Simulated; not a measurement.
Level of theory: DFT PBE, scalar-relativistic, plane waves, PAW. All cells share a 420 eV cutoff and Γ-centred k meshes spaced at most 0.3 Å⁻¹ (0.19 for metals, 2π included).

All energies are static (0 K, no zero-point motion). The comparison covers the computed candidates alone. For metals, differences of a few meV/atom aren't resolved. No run is spin-polarised.

4 distinct structures were compared, and only named types are asked about.

(1) Which is lower for Ca2As, the fluorite or the CaCl2 structure, and by how much?

(2) Which is lower for Ca2As, the MoSi2 (C11b) or the fluorite structure, and by how much?

(3) Which is lower for Ca2As, the CaCl2 or the MoSi2 (C11b) structure, and by how much?

Results:

(1) The fluorite structure, by 57 meV/atom. It takes 28.7 Å³/atom against 34.5.

(2) The fluorite structure, by 209 meV/atom. It takes 28.7 Å³/atom against 30.5.

(3) The CaCl2 structure, by 151 meV/atom. It takes 34.5 Å³/atom against 30.5.

Run times: 8 of the runs behind this (PBE cell relaxation) took 3.1 s to 7.9 min of wall time each (median 3.5 min), on 1 to 2 threads of Arm Neoverse V1 or Intel Xeon Platinum 8375C (Ice Lake), where recorded. Some hosts were shared, and the program was a development build.
